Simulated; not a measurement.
**CaF₂: energy along a strain**

CaF₂, P4/mmm, a = 3.620 Å, c = 2.920 Å. This isn't the usual stable structure of the compound. The program: LDA, PAW, 420 eV, Γ-centred 6×6×8 mesh on 3 atoms, Gaussian smearing 0.05 eV; no spin polarisation. Cell vectors (Å): 3.620 0.000 0.000; 0.000 3.620 0.000; 0.000 0.000 2.920. The cell is strained by x per cent times the pattern (0 0 1 0 0 0) in the order xx yy zz yz xz xy (engineering shears), with fractional coordinates held. y is the free energy over the start, V0 = 12.753 Å³/atom.

| x (%) | y (meV/atom) |
| --- | --- |
| -6.00 | 39.09 |
| -4.50 | 21.60 |
| -3.00 | 9.41 |
| -1.50 | 2.37 |
| 0.00 | 0.00 |
| 1.50 | ? |
| 3.00 | 8.51 |
| 4.50 | 18.81 |
| 5.25 | 25.44 |
| 6.00 | 32.99 |

Task: Fit y = c1 x + c2 x² + c3 x³ to the other rows, get the stiffness along the pattern, and predict the missing energy.

Result: Least squares on the rows shown. y = −0.042024 x + 0.99996 x² − 0.013007 x³. The clamped-ion stiffness p·C·p = 2 × 10.000 eV × 160.2 / 12.753 Å³ = 251 GPa, which is C33 in these axes; c1 is there for the stress left in the start, which by itself gives a slope of -0.03 meV/atom per %. At x = 1.50 the fit asked for gives 2.14 meV/atom. The run gave 2.14 meV/atom, the same to the digits shown.

Cost: 10 runs of about 0.57 core-minutes in all, on AMD EPYC (Zen 3) (shared hosts).